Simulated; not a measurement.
# YbPd: energy and pressure over a range of volumes, part 2 of 2

Aim: scale the cell of YbPd up and down at fixed shape and fractional positions, and get the equilibrium volume and bulk modulus with LAPW, PAW and all-electron datasets made for the crystal.

DFT PBE; a database cell (COD). «Crystal datasets» are all-electron PAW datasets made for this crystal.

## (7) Volume × 1.02, LAPW

Input file input.yaml:

```yaml
crystal:
  lattice:
    - [3.4698284798, 0.0, 0.0]
    - [0.0, 3.4698284798, 0.0]
    - [0.0, 0.0, 3.4698284798]
  atoms:
    - { symbol: Yb, position: [0.5, 0.5, 0.5] }
    - { symbol: Pd, position: [0.0, 0.0, 0.0] }
kpoints:
  mp_grid: { grid: [11, 11, 11] }
scf:
  occupations: { method: fermi_dirac, width: 0.03 }
hamiltonian:
  xc: pbe
  pseudopotentials: { kind: all_electron, lapw: { basis_error: 0.001 } }
output:
  forces: true
  stress: true
  eigenvalues: true
```

What it wrote, shortened:

```text
LAPW: plane waves up to 8.221 Å⁻¹, error target 1.0e-3 eV per atom; small_component_spin mean_spin; Pd in spheres of 1.397 Å, 28 of its electrons in bands, Dirac shells []; Yb in spheres of 1.608 Å, 34 of its electrons in bands, Dirac shells []
[...]
Pseudopotentials: kind: all_electron
Pseudopotential: Yb, LAPW, valence charge 34, Koelling and Harmon's equation, gaussian nucleus
Pseudopotential: Pd, LAPW, valence charge 28, Koelling and Harmon's equation, gaussian nucleus
Functional definition: PBE
[...]
Crystal: 2 atoms, lattice volume = 41.776 Å³
Basis set: ecut = 257.46931228989416 eV, 389 PW (Γ), exchange–correlation at level 2
Bands: 38, of which v1, the nominal top of the filled ones, is band 31 counted from 1 (30 counted from 0)
Symmetry: 48 space group operations
Space group: Pm-3m (ITA 221), of the structure as read, at distance tolerance 3.5e-5 Å
k-points: 56 of 1331
[...]
SCF iter   1: F=—  HF=-519854.724335 eV  |F-HF|=—  |Δ(HF+E_count)|=         —  Δρ=5.44e-2  dr2=9.69e-1  ethr=1.56e-3  ⟨swp⟩=2.0  Hψ=13221  notcnv=0
[...]
the basis was enlarged: its passes take 272.9 KiB over the memory plan, 1 of 1 planned eigensolver slots
[...]
SCF iter  14: F=-519851.321957 eV  HF=-519851.321957 eV  |F-HF|=1.73e-8  |Δ(HF+E_count)|=   3.09e-7  Δρ=2.60e-6  dr2=7.24e-9  ethr=1.66e-9  ⟨swp⟩=2.0  Hψ=6284  notcnv=0
[...]
SCF converged after 14 iterations
Free energy (F): -519851.321957 eV
[...]
E sigma→0 (E₀):  -519851.314063 eV
Entropy (-TS):   -0.015789 eV (-7.895 meV/atom)
Fermi energy:    17.991074 eV
[...]
--- Forces (eV/Å), atoms counted from 1 ---
  atom   1  Yb    -0.00000000     0.00000000    -0.00000000
  atom   2  Pd    -0.00000000    -0.00000000     0.00000000
[...]
--- Stress (GPa, compression-positive) ---
        2.089630       0.000000       0.000000
        0.000000       2.089630       0.000000
        0.000000       0.000000       2.089630
  P = ⅓ Tr σ = 2.0896 GPa (20.896 kbar)
--- Band table (eV; the first three rows and the last of 56) ---
[...]
```

Wall time 18 s (1 thread, shared host).

Read from it: pressure 2.09 GPa.

## (8) Volume × 1.02, PAW

Changes to input.yaml since step 7:

```diff
@@ -14,3 +14,3 @@
   xc: pbe
-  pseudopotentials: { kind: all_electron, lapw: { basis_error: 0.001 } }
+  pseudopotentials: { kind: paw }
 output:
@@ -19 +19,2 @@
   eigenvalues: true
+  efg: { contact_densities: true }
```

What it wrote, shortened:

```text
Pd, Yb: output.efg is read without spin–orbit coupling, which moves field gradients at and beside such atoms by some per cent and up to a factor of two; PAW files take it under magnetization.noncollinear and magnetization.spin_orbit
[...]
[... 4 set-up lines as earlier in the session ...]
[...]
Crystal: 2 atoms, lattice volume = 41.776 Å³
Basis set: ecut = 420 eV, 799 PW (Γ), exchange–correlation on 48×48×48 points (8 copies of the dense FFT grid, shifted against one another)
Bands: 26, of which v1, the nominal top of the filled ones, is band 21 counted from 1 (20 counted from 0)
[... 2 set-up lines as earlier in the session ...]
k-points: 56 of 1331
[...]
Free energy (F): -20769.362590 eV
[...]
E sigma→0 (E₀):  -20769.354692 eV
Entropy (-TS):   -0.015795 eV (-7.897 meV/atom)
Fermi energy:    16.365512 eV
[...]
--- Forces (eV/Å), atoms counted from 1 ---
  atom   1  Yb     0.00000000    -0.00000000     0.00000000
  atom   2  Pd    -0.00000000    -0.00000000    -0.00000000
[...]
--- Stress (GPa, compression-positive) ---
        2.089919       0.000000       0.000000
        0.000000       2.089919       0.000000
        0.000000       0.000000       2.089919
  P = ⅓ Tr σ = 2.0899 GPa (20.899 kbar)
--- PAW observables at the nuclei: V_zz in 10²¹ V/m², potentials from the cell's mean, atoms counted from 1 ---
  atom   1  Yb V_zz =    +0.000000   η = 0.0000   by run symmetry: forbidden
            electrostatic potential = -13565.147766 V   contact ρ = 6429040.753009 e/Å³
  atom   2  Pd V_zz =    +0.000000   η = 0.0000   by run symmetry: forbidden
            electrostatic potential = -7251.924870 V   contact ρ = 865687.045876 e/Å³
--- Band table (eV; the first three rows and the last of 56) ---
[... band rows left out ...]
[...]
```

Wall time 3.9 s (1 thread, shared host).

This run gives: pressure 2.09 GPa.

## (9) Volume × 1.06, LAPW

Input file input.yaml:

```yaml
crystal:
  lattice:
    - [3.5146053989, 0.0, 0.0]
    - [0.0, 3.5146053989, 0.0]
    - [0.0, 0.0, 3.5146053989]
  atoms:
    - { symbol: Yb, position: [0.5, 0.5, 0.5] }
    - { symbol: Pd, position: [0.0, 0.0, 0.0] }
kpoints:
  mp_grid: { grid: [11, 11, 11] }
scf:
  occupations: { method: fermi_dirac, width: 0.03 }
hamiltonian:
  xc: pbe
  pseudopotentials: { kind: all_electron, lapw: { basis_error: 0.001 } }
output:
  forces: true
  stress: true
  eigenvalues: true
```

What it wrote, shortened:

```text
LAPW: plane waves up to 8.107 Å⁻¹, error target 1.0e-3 eV per atom; small_component_spin mean_spin; Pd in spheres of 1.415 Å, 28 of its electrons in bands, Dirac shells []; Yb in spheres of 1.629 Å, 34 of its electrons in bands, Dirac shells []
[...]
[... 4 set-up lines as earlier in the session ...]
[...]
Crystal: 2 atoms, lattice volume = 43.414 Å³
Basis set: ecut = 250.39234218278241 eV, 389 PW (Γ), exchange–correlation at level 2
Bands: 38, of which v1, the nominal top of the filled ones, is band 31 counted from 1 (30 counted from 0)
[... 2 set-up lines as earlier in the session ...]
k-points: 56 of 1331
[...]
SCF iter   1: F=—  HF=-519854.643792 eV  |F-HF|=—  |Δ(HF+E_count)|=         —  Δρ=5.22e-2  dr2=9.68e-1  ethr=1.56e-3  ⟨swp⟩=2.0  Hψ=13219  notcnv=0
[...]
the basis was enlarged: its passes take 207.5 KiB over the memory plan, 1 of 1 planned eigensolver slots
[...]
SCF iter  14: F=-519851.329112 eV  HF=-519851.329112 eV  |F-HF|=9.08e-9  |Δ(HF+E_count)|=   1.30e-7  Δρ=2.11e-6  dr2=4.11e-9  ethr=6.78e-10  ⟨swp⟩=2.0  Hψ=6284  notcnv=0
[...]
SCF converged after 14 iterations
Free energy (F): -519851.329112 eV
[...]
E sigma→0 (E₀):  -519851.320103 eV
Entropy (-TS):   -0.018018 eV (-9.009 meV/atom)
Fermi energy:    17.176427 eV
[...]
--- Forces (eV/Å), atoms counted from 1 ---
  atom   1  Yb    -0.00000000    -0.00000000    -0.00000000
  atom   2  Pd    -0.00000000     0.00000000     0.00000000
[...]
--- Stress (GPa, compression-positive) ---
       -0.599503       0.000000       0.000000
        0.000000      -0.599503       0.000000
        0.000000       0.000000      -0.599503
  P = ⅓ Tr σ = -0.5995 GPa (-5.995 kbar)
--- Band table (eV; the first three rows and the last of 56) ---
[...]
```

It took 20 s on 1 thread, shared host.

Read from it: pressure -0.60 GPa.

## (10) Volume × 1.06, PAW

Changes to input.yaml since step 9:

```diff
@@ -14,3 +14,3 @@
   xc: pbe
-  pseudopotentials: { kind: all_electron, lapw: { basis_error: 0.001 } }
+  pseudopotentials: { kind: paw }
 output:
@@ -19 +19,2 @@
   eigenvalues: true
+  efg: { contact_densities: true }
```

What it wrote, shortened:

```text
Pd, Yb: output.efg is read without spin–orbit coupling, which moves field gradients at and beside such atoms by some per cent and up to a factor of two; PAW files take it under magnetization.noncollinear and magnetization.spin_orbit
[...]
[... 4 set-up lines as earlier in the session ...]
[...]
Crystal: 2 atoms, lattice volume = 43.414 Å³
Basis set: ecut = 420 eV, 847 PW (Γ), exchange–correlation on 48×48×48 points (8 copies of the dense FFT grid, shifted against one another)
Bands: 26, of which v1, the nominal top of the filled ones, is band 21 counted from 1 (20 counted from 0)
[... 2 set-up lines as earlier in the session ...]
k-points: 56 of 1331
[...]
Free energy (F): -20769.369767 eV
[...]
E sigma→0 (E₀):  -20769.360752 eV
Entropy (-TS):   -0.018031 eV (-9.015 meV/atom)
Fermi energy:    15.611959 eV
[...]
--- Forces (eV/Å), atoms counted from 1 ---
  atom   1  Yb     0.00000000    -0.00000000     0.00000000
  atom   2  Pd    -0.00000000     0.00000000     0.00000000
[...]
--- Stress (GPa, compression-positive) ---
       -0.596404      -0.000000       0.000000
       -0.000000      -0.596404       0.000000
        0.000000       0.000000      -0.596404
  P = ⅓ Tr σ = -0.5964 GPa (-5.964 kbar)
--- PAW observables at the nuclei: V_zz in 10²¹ V/m², potentials from the cell's mean, atoms counted from 1 ---
  atom   1  Yb V_zz =    -0.000000   η = 0.0000   by run symmetry: forbidden
            electrostatic potential = -13564.345693 V   contact ρ = 6429030.785165 e/Å³
  atom   2  Pd V_zz =    -0.000000   η = 0.0000   by run symmetry: forbidden
            electrostatic potential = -7251.207297 V   contact ρ = 865683.733811 e/Å³
--- Band table (eV; the first three rows and the last of 56) ---
[... band rows left out ...]
[...]
```

Run time: 3.8 s. Hardware: 1 thread, shared host.

This run gives: pressure -0.60 GPa.

## (11) Volume × 1.06, crystal datasets

Changes to input.yaml since step 10:

```diff
@@ -14,3 +14,3 @@
   xc: pbe
-  pseudopotentials: { kind: paw }
+  pseudopotentials: { kind: all_electron, datasets: crystal }
 output:
```

What it wrote, shortened:

```text
[...]
Pd, Yb: output.efg is read without spin–orbit coupling, which moves field gradients at and beside such atoms by some per cent and up to a factor of two; PAW files take it under magnetization.noncollinear and magnetization.spin_orbit
[...]
[... 4 set-up lines as earlier in the session ...]
[...]
Crystal: 2 atoms, lattice volume = 43.414 Å³
Basis set: ecut = 300 eV, 485 PW (Γ), exchange–correlation on 48×48×48 points (8 copies of the dense FFT grid, shifted against one another)
Bands: 26, of which v1, the nominal top of the filled ones, is band 21 counted from 1 (20 counted from 0)
[...]
Fermi energy:    17.176396 eV
[...]
  The terms above E_closure are by the made datasets' own strengths, without shells solved beside the bands.
--- Forces (eV/Å), atoms counted from 1 ---
  atom   1  Yb     0.00000000    -0.00000000    -0.00000000
  atom   2  Pd    -0.00000000     0.00000000     0.00000000
[...]
--- Stress (GPa, compression-positive) ---
       -0.599624       0.000000       0.000000
        0.000000      -0.599624       0.000000
        0.000000       0.000000      -0.599624
  P = ⅓ Tr σ = -0.5996 GPa (-5.996 kbar)
--- PAW observables at the nuclei: V_zz in 10²¹ V/m², potentials from the cell's mean, atoms counted from 1 ---
  atom   1  Yb V_zz =    +0.000000   η = 0.0000   by run symmetry: forbidden
            electrostatic potential = -13564.365621 V   contact ρ = 6426361.156669 e/Å³
  atom   2  Pd V_zz =    +0.000000   η = 0.0000   by run symmetry: forbidden
            electrostatic potential = -7251.312270 V   contact ρ = 865694.423723 e/Å³
--- Band table (eV; the first three rows and the last of 56) ---
[... band rows left out ...]
[...]
```

Run time: 15 s. Hardware: 1 thread, shared host.

In short: pressure -0.60 GPa.

## (12) The equation of state

The rows at scale 1 come from earlier runs of the unscaled cell with the same settings.

| method | volume (Å³/atom) | F above the lowest (meV/atom) | pressure (GPa) |
| --- | --- | --- | --- |
| LAPW | 19.260 | 60.5 | 9.70 |
| LAPW | 20.069 | 22.6 | 5.49 |
| LAPW | 20.478 | 10.9 | 3.68 |
| LAPW | 20.888 | 3.6 | 2.09 |
| LAPW | 21.707 | 0.0 | -0.60 |
| PAW | 19.260 | 60.6 | 9.70 |
| PAW | 20.069 | 22.6 | 5.49 |
| PAW | 20.478 | 10.9 | 3.68 |
| PAW | 20.888 | 3.6 | 2.09 |
| PAW | 21.707 | 0.0 | -0.60 |
| crystal datasets | 19.260 | – | 9.70 |
| crystal datasets | 20.478 | – | 3.68 |
| crystal datasets | 21.707 | – | -0.60 |

## (13) Outcome

This closing draws on all 2 parts.

```
                      quantity           value
     equilibrium volume (LAPW)  21.507 Å³/atom
           bulk modulus (LAPW)          66 GPa
its pressure derivative (LAPW)             5.1
      equilibrium volume (PAW)  21.508 Å³/atom
            bulk modulus (PAW)          66 GPa
 its pressure derivative (PAW)             5.1
```

In words: By LAPW, the pressure vanishes at 21.51 Å³/atom (+5.0 % from the starting cell) and the bulk modulus there is 66 GPa (Birch-Murnaghan, third order). PAW's volume lies less than 0.01 % and its modulus -0.1 % from LAPW's. No thermal or zero-point expansion is included. No U acts on the open f shell, so these are results of the method and may differ from the real material's. Spin-orbit coupling is left out, though the cell holds Yb; in elements this heavy it can shift bands and gaps by tenths of an eV.
